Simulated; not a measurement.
## Property card for KZnAs

Method: DFT r2SCAN, scalar-relativistic, plane waves, PAW.

Cutoff 500 eV; k points 9×9×4 on the computed 6-atom cell (Γ-centred); Gaussian smearing, width 0.02 eV; no spin polarisation.

The structure is relaxed at this level of theory with its symmetry kept. Whether it is the stable form of this composition wasn't checked.

```
K Zn As
1.0
     4.21021    0.00000    0.00000
    -2.10511    3.64615    0.00000
     0.00000    0.00000   10.25249
K Zn As
2 2 2
Direct
  0.00000 0.00000 0.00000
  0.00000 0.00000 0.50000
  0.33333 0.66667 0.75000
  0.66667 0.33333 0.25000
  0.33333 0.66667 0.25000
  0.66667 0.33333 0.75000
```

Problem. Formation energy from the elements' standard states (uncorrected)?

Solution. -0.605 eV/atom.

Problem. Generalised Kohn–Sham band gap?

Solution. 0.84 eV, direct at Γ.

Problem. Löwdin character of the top 1 eV of the valence band?

Solution. As 4p 89 %, unprojected 6 %.

Problem. Electron masses at the edge by Cartesian direction of the standard setting (m_e; degenerate bands sorted by energy; no spin-orbit coupling)?

Solution. x: 0.063; y: 0.063; z: 0.33.

Problem. Hole masses at the edge by Cartesian direction of the standard setting (m_e; degenerate bands sorted by energy; no spin-orbit coupling)?

Solution. x: 0.46, 0.052; y: 0.47, 0.052; z: 4.2, 4.2.

Problem. Bulk modulus?

Solution. 32 GPa.

Problem. Its pressure derivative?

Solution. 4.1.

Problem. Bader charges (e)?

Solution. K (2 in the cell) 0.77, Zn (2 in the cell) 0.37, As (2 in the cell) -1.14.

Run times: 11 of the runs behind this took 10 s to 2.8 min of wall time each (median 2.1 min), on one thread (processor not recorded). Of these: r2SCAN cell relaxation, 2.1 min; r2SCAN fixed-volume relaxation (4 runs), 2.1 to 2.2 min each; r2SCAN single point, 2.8 min. The times give a sense of scale, and aren't a controlled comparison. The program was a development build.
